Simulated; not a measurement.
All numbers below come from an electronic-structure code, DFT PBEsol, scalar-relativistic, plane waves, PAW.

Plane waves to 420 eV, a k mesh through Γ of 6×6×6 on the computed 3-atom cell and Gaussian smearing (0.02 eV); no spin polarisation.

Structure with the computed forces (eV/Å) in the last three columns:

```xyz
3
Lattice="2.1718 1.2539 3.1521 -2.1718 1.2539 3.1521 0.0000 -2.5078 3.1521" Properties=species:S:1:pos:R:3:forces:R:3 pbc="T T T" pressure_GPa=10.97
Na    0.0000    0.0000   -0.0369    0.0000    0.0000    0.0200
H     0.0000    0.0000    5.9234    0.0000    0.0000    6.4980
Se    0.0000    0.0000    4.6404    0.0000    0.0000   -6.5180
```

Stress tensor (GPa, compression positive):

```
 3.40  0.00  0.00
 0.00  3.40  0.00
 0.00  0.00 26.11
```

The PBEsol single point behind this (3 atoms in its input) took 1.3 s (wall time) on one thread (processor not recorded). The program was a development build.
